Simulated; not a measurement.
ZrB: single point with PBE0

ZrB:

```
Zr B
1.0
     0.00000    2.32500    2.32500
     2.32500    0.00000    2.32500
     2.32500    2.32500    0.00000
Zr B
1 1
Direct
  0.00000 0.00000 0.00000
  0.50000 0.50000 0.50000
```

```
Program             : unnamed code
Task                : single point
Functional          : PBE0
Potentials or basis : all-electron PAW datasets made for the crystal
Cutoff              : 290 eV (chosen from the basis error)
k mesh              : 8 × 8 × 8
Occupations         : fermi-dirac, width 0.05 eV
Spin                : no spin polarisation
```

- Pressure: 34.0 GPa
- Band gap on the k mesh: none (metal or under the smearing width)

Levels at points of the mesh, in eV from the Fermi level:
| k point | band 6 | band 7 | band 8 | band 9 | band 10 |
| --- | --- | --- | --- | --- | --- |
| (0.00, 0.00, 0.00) | 2.81 | 2.81 | 2.81 | 4.54 | 4.65 |
| (0.00, 0.00, -0.50) | -5.02 | -2.19 | -2.19 | 7.05 | 7.05 |
| (0.00, -0.50, -0.50) | -1.70 | -1.29 | 3.09 | 3.09 | 6.49 |

Wall time 2.6 min on 2 threads of Arm Neoverse V2, with other jobs on the host, peak memory 0.92 GiB.

Caveat: the k mesh is thin for a metal, which can move the energy by tens of meV per atom; the pressure on the cell as given is tens of GPa.
